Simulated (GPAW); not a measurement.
Wanted: an ASE script for a GPAW 26.7.0 run.

```yaml
Task: single point
Functional: PBEsol
Potentials_or_basis: PAW data sets generated in the run's folder for this functional
Cutoff: 600 eV
Basis: pw
k_mesh: 9 × 9 × 4
Occupations: fermi-dirac, width 0.05 eV
Spin: no spin polarisation
Maxiter: 150
```

Crystal: NbP2.

```
Nb P
1.0
     4.44400   -1.65186    0.00000
     4.44400    1.65186    0.00000
    -3.68224    0.00000    6.62289
Nb P
2 4
Direct
  0.15985 0.15985 0.20117
  0.84015 0.84015 0.79883
  0.86732 0.86732 0.47361
  0.13268 0.13268 0.52639
  0.40271 0.40271 0.09848
  0.59729 0.59729 0.90152
```

The cell comes from a database or a generator and needn't be the stable form of this composition.

The input as run:

run.py

```python
from ase import Atoms
from ase.dft.bandgap import bandgap
from ase.io import write
from ase.units import Bohr, GPa
from gpaw import GPAW, PW, setup_paths
from gpaw.elf import elf_from_dft_calculation

setup_paths.insert(0, '.')

atoms = Atoms(['Nb', 'Nb', 'P', 'P', 'P', 'P'],
              cell=[[4.4440017392, -1.6518649596, 0.0],
                    [4.4440017392, 1.6518649596, 0.0],
                    [-3.6822424675, 0.0, 6.6228937678]],
              scaled_positions=[[0.15985019, 0.15985019, 0.20116656],
                                [0.84014981, 0.84014981, 0.79883344],
                                [0.86732328, 0.86732328, 0.47360953],
                                [0.13267672, 0.13267672, 0.52639047],
                                [0.40270843, 0.40270843, 0.09848127],
                                [0.59729157, 0.59729157, 0.90151873]],
              pbc=True)

calc = GPAW(mode=PW(600),
            xc='PBEsol',
            kpts={'size': (9, 9, 4), 'gamma': True},
            occupations={'name': 'fermi-dirac', 'width': 0.05},
            nbands=42,
            convergence={'density': 1e-05, 'energy': 1e-05},
            maxiter=150,
            txt='gpaw.txt')
atoms.calc = calc
energy = atoms.get_potential_energy()
forces = atoms.get_forces()
stress = atoms.get_stress()
calc.write('gs.gpw')
write('result.traj', atoms)
print(f'Energy: {energy:.6f} eV')
print('Forces (eV/A):')
print(forces.round(4))
print('Stress (GPa):', (stress / GPa).round(3))
print('Fermi level:', round(calc.get_fermi_level(), 4), 'eV')
print(f'Gap: {bandgap(calc)[0]:.4f} eV, direct: {bandgap(calc, direct=True)[0]:.4f} eV')

# fields on the real-space grid
write('density.cube', atoms, data=calc.get_pseudo_density() * Bohr**3)
write('potential.cube', atoms, data=calc.get_electrostatic_potential())
write('elf.cube', atoms, data=elf_from_dft_calculation(calc).data)
```

Potentials or basis: PAW data sets generated in the run's folder for this functional, pw.

Run with:

```console
$ gpaw-setup -f PBEsol Nb P
$ OMP_NUM_THREADS=1 python run.py
```

It gave:

| Property | Result |
| --- | --- |
| Pressure | -5.6 GPa |
| Largest force | 0.357 eV/Å |
| Band gap on the k mesh | none (metal or under the smearing width) |

It took 3.6 min on 1 thread of Intel(R) Xeon(R) 6975P-C (Granite Rapids), on a shared host, peak memory 0.46 GiB.
